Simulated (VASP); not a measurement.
# CrCuO2 (R-3m) in VASP: single point with LDA

Aim: the single point of CrCuO2 with LDA.

All numbers are computed with VASP 6.6.1; they aren't measurements. Logs are shortened: lines on timing, memory, paths and dates and some standing lists are left out, and cuts for length are marked.

## (1) The cell of the first run

The structure is trigonal, space group R-3m (No. 166). The conventional cell has a = 2.973 Å, b = 2.973 Å, c = 17.100 Å, α = 90.00°, β = 90.00°, γ = 120.00°. Within 2.6 Å of Cr (site symmetry -3m) lie 6 O at 1.99 Å. Within 2.4 Å of Cu (site symmetry -3m) lie 2 O at 1.85 Å. O (site symmetry 3m) has 1 Cu at 1.85 Å and 3 Cr at 1.99 Å within 2.4 Å.

## (2) Single point, LDA

Contents of INCAR:

```
SYSTEM = CrCuO2
PREC     = Accurate       ! precision mode
ENCUT    = 600            ! plane-wave cutoff, eV
EDIFF    = 1E-6           ! SCF threshold, eV
ISMEAR   = 0              ! smearing method
SIGMA    = 0.08           ! smearing width, eV
LREAL    = .FALSE.        ! projectors in reciprocal space
LASPH    = .TRUE.         ! aspherical terms in the spheres
NELM     = 120            ! most SCF steps
ALGO     = Normal         ! electronic algorithm
ISIF     = 2              ! what is computed and relaxed
LWAVE    = .FALSE.        ! write WAVECAR
LCHARG   = .TRUE.         ! write CHGCAR
GGA      = CA             ! functional
LELF     = .TRUE.         ! ELF
LVHAR    = .TRUE.       
NBANDS   = 26             ! bands
GGA_COMPAT= .FALSE.
```

Contents of KPOINTS:

```
regular mesh
0
G
  8 8 8
  0 0 0
```

Contents of POSCAR:

```
CrCuO2
1.0
   -3.9917336400     -1.8892223300      3.9917336400
   -3.9917336400     -3.9917336400      1.8892223300
   -1.8892223300     -3.9917336400      3.9917336400
Cr Cu O
1 1 2
Direct
    0.5000000000      0.5000000000      0.5000000000
    0.0000000000      0.0000000000      0.0000000000
    0.1079200000      0.1079200000      0.1079200000
    0.8920800000      0.8920800000      0.8920800000
```

Potentials or basis: VASP PAW LDA potentials, release 64 (Cr_pv, Cu, O).

Launch:

```
> cat potpaw_LDA.64/Cr_pv/POTCAR potpaw_LDA.64/Cu/POTCAR potpaw_LDA.64/O/POTCAR > POTCAR
> mpirun -np 1 vasp_std > vasp.out
```

OUTCAR:

```text
SYSTEM = CrCuO2
   PREC = Accurate
   ENCUT = 600
   EDIFF = 1E-6
   ISMEAR = 0
   LREAL = .FALSE.
   LASPH = .TRUE.
   NELM = 120
   ISIF = 2
   GGA = CA

 ion  position               nearest neighbor table
   1  0.500  0.500  0.500-   3 1.99   3 1.99   4 1.99   4 1.99   4 1.99   3 1.99
   2  0.000  0.000  0.000-   3 1.85   4 1.85
   3  0.108  0.108  0.108-   2 1.85   1 1.99   1 1.99   1 1.99
   4  0.892  0.892  0.892-   2 1.85   1 1.99   1 1.99   1 1.99

  LATTYP: Found a trigonal (rhomboedric) cell.
 ALAT       =     5.9529014705
 COS(alpha) =     0.8752561072

  Lattice vectors:

 A1 = (  -3.9917336400,  -1.8892223300,   3.9917336400)
 A2 = (  -3.9917336400,  -3.9917336400,   1.8892223300)
 A3 = (  -1.8892223300,  -3.9917336400,   3.9917336400)

Analysis of symmetry for initial positions (statically):
=====================================================================
 Subroutine PRICEL returns:
 Original cell was already a primitive cell.

 Routine SETGRP: Setting up the symmetry group for a
 trigonal (rhombohedral) supercell.

 Subroutine GETGRP returns: Found 12 space group operations
 (whereof 12 operations were pure point group operations)
 out of a pool of 12 trial point group operations.

The static configuration has the point symmetry D_3d.

Analysis of symmetry for dynamics (positions and initial velocities):
=====================================================================
 Subroutine PRICEL returns:
 Original cell was already a primitive cell.

 Routine SETGRP: Setting up the symmetry group for a
 trigonal (rhombohedral) supercell.

 Subroutine GETGRP returns: Found 12 space group operations
 (whereof 12 operations were pure point group operations)
 out of a pool of 12 trial point group operations.

The dynamic configuration has the point symmetry D_3d.

 Subroutine INISYM returns: Found 12 space group operations
 (whereof 12 operations are pure point group operations),
 and found     1 'primitive' translations

----------------------------------------------------------------------------------------

                                     Primitive cell

  volume of cell :      43.6428

  direct lattice vectors                    reciprocal lattice vectors
    -3.991733640 -1.889222330  3.991733640    -0.192303740  0.283317959  0.192303740
    -3.991733640 -3.991733640  1.889222330    -0.192303740 -0.192303740 -0.283317959
[... 82 lines left out ...]
   ICHARG =      2    charge: 1-file 2-atom 10-const
   ISPIN  =      1    spin polarized calculation?
   LNONCOLLINEAR =      F non collinear calculations
   LSORBIT =      F    spin-orbit coupling
   LASPH  =      T    aspherical Exc in radial PAW
   ENCUT  =  600.0 eV  44.10 Ry    6.64 a.u.  11.89 11.89 11.89*2*pi/ulx,y,z
   NELM   =    120;   NELMIN=  2; NELMDL= -5     # of ELM steps
   EDIFF  = 0.1E-05   stopping-criterion for ELM
   LREAL  =      F    real-space projection
   EDIFFG = 0.1E-04   stopping-criterion for IOM
   NSW    =      0    number of steps for IOM
   IBRION =     -1    ionic relax: 0-MD 1-quasi-New 2-CG
   NFREE  =      0    steps in history (QN), initial steepest desc. (CG)
   ISIF   =      2    stress and relaxation
   ISYM   =      2    0-nonsym 1-usesym 2-fastsym
   POTIM  = 0.5000    time-step for ionic-motion
   TEBEG  =    0.0;   TEEND  =   0.0 temperature during run
   PSTRESS=    0.0 pullay stress
   NELECT =      35.0000    total number of electrons
   NUPDOWN=      -1.0000    fix difference up-down
   EMIN   =  10.00;   EMAX   =-10.00  energy-range for DOS
   EFERMI =   0.00;   METHOD = LEGACY
   ISMEAR =     0;   SIGMA  =   0.08  broadening in eV -4-tet -1-fermi 0-gaus
   EFERMI_NEDOS =   21; number of points for ismear=-14 and -15
   IALGO  =     38    algorithm
   IMIX   =      4    mixing-type and parameters
     AMIX     =   0.40;   BMIX     =  1.00
     AMIX_MAG =   1.60;   BMIX_MAG =  1.00
  volume/ion in A,a.u.               =      10.91        73.63
  Fermi-wavevector in a.u.,A,eV,Ry     =   1.520992  2.874257 31.475924  2.313415
  Thomas-Fermi vector in A             =   2.629767
   LORBIT       =      0    0 simple, 1 ext, 2 COOP (PROOUT), +10 PAW based schemes
   GGA     = CA    functional components
   LHFCALC =     F    Hartree Fock is set to
   AEXX    =    0.0000 exact exchange contribution
   IVDW    =     0    specifies the selected vdW correction
   LEPSILON=     F    determine dielectric tensor
   LRPA    =     F    only Hartree local field effects (RPA)
 non-spin polarized calculation
 Gauss-broadening in eV      SIGMA  =   0.08
  energy-cutoff  :      600.00
  volume of cell :       43.64
 maximum number of plane-waves:      1474
   NGX = 23   NGY = 23   NGZ = 23

 number of electron      34.9999997 magnetization

 Free energy of the ion-electron system (eV)
  ---------------------------------------------------
  ext. energy  EPLUGINS =         0.00000000
  ---------------------------------------------------
  free energy    TOTEN  =       -31.27099659 eV

  energy without entropy =      -31.25131674  energy(sigma->0) =      -31.26115667

 E-fermi :   6.2349     XC(G=0): -12.1509

 val. band max:        6.2323500686   @ k =   0.3750   0.2500   0.0000
 cond. band min:       6.2355224164   @ k =  -0.3750   0.3750   0.3750
 fundamental gap:      0.0031723479
 Fermi energy:         6.2348612775

 k-point     1 :       0.0000    0.0000    0.0000
  band No.  band energies     occupation
      1     -37.3561      2.00000
      2     -37.3561      2.00000
      3     -37.1502      2.00000
      4     -14.3710      2.00000
      5     -12.8188      2.00000
      6      -2.5377      2.00000
[... 685 lines left out ...]
     25      15.6645      0.00000
     26      16.6442      0.00000

 [... further k-points ...]
[... 5 lines left out ...]
  --------------------------------------------------------------------------------------
  -------------------------------------------------------------------------------------
  Total       -4.7002785     -4.7002785     -4.7002785      1.3222708     -1.3222708     -1.3222708
  in kB     -172.5527988   -172.5527988   -172.5527988     48.5421279    -48.5421279    -48.5421279
  external PRESSURE =    -172.5527988 kB  Pullay stress =       0.0000000 kB

 VOLUME and BASIS-vectors are now :
 -----------------------------------------------------------------------------
  energy-cutoff  :      600.00
  volume of cell :       43.64
      direct lattice vectors                 reciprocal lattice vectors
    -3.991733640 -1.889222330  3.991733640    -0.192303740  0.283317959  0.192303740
    -3.991733640 -3.991733640  1.889222330    -0.192303740 -0.192303740 -0.283317959
    -1.889222330 -3.991733640  3.991733640     0.283317959 -0.192303740  0.192303740

 POSITION                                       TOTAL-FORCE (eV/Angst)
 -----------------------------------------------------------------------------------
     -4.93634     -4.93634      4.93634         0.000000      0.000000     -0.000000
      0.00000      0.00000      0.00000         0.000000      0.000000     -0.000000
     -1.06546     -1.06546      1.06546         0.183927      0.183927     -0.183927
     -8.80723     -8.80723      8.80723        -0.183927     -0.183927      0.183927
 -----------------------------------------------------------------------------------
    total drift:                                0.000000      0.000000     -0.000000

  FREE ENERGIE OF THE ION-ELECTRON SYSTEM (eV)
  ---------------------------------------------------
  free  energy   TOTEN  =       -31.2709965921 eV

  energy  without entropy=      -31.2513167394  energy(sigma->0) =      -31.26115667
```

stdout:

```text
POSCAR found type information on POSCAR CrCuO
 POSCAR found :  3 types and       4 ions
 scaLAPACK will be used
 LDA part: xc-table for (Slater(with rela. corr.)+CA(PZ))
 , standard interpolation
 POSCAR, INCAR and KPOINTS ok, starting setup
 FFT: planning ... GRIDC
 FFT: planning ... GRID_SOFT
 FFT: planning ... GRID
 WAVECAR not read
 entering main loop
```

Run time: 5.8 min. Hardware: 1 thread of AMD EPYC 7R13 (Zen 3), shared host; peak memory 0.29 GiB.

What came out:

| Item | Value |
| --- | --- |
| Free energy | -31.2710 eV |
| Pressure | -17.3 GPa |
| Largest force | 0.319 eV/Å |

Forces in eV/Å, atoms in the order of the input:
```
Cr   0.000  0.000  0.000
Cu   0.000  0.000  0.000
O    0.184  0.184 -0.184
O   -0.184 -0.184  0.184
```

Caveat: an odd number of electrons without spin polarisation forces a metal; a magnetic or distorted state may lie lower; the run has no spin polarisation; semilocal functionals often make such compounds metallic where correlation or magnetic order opens a gap, which also shifts bond lengths.
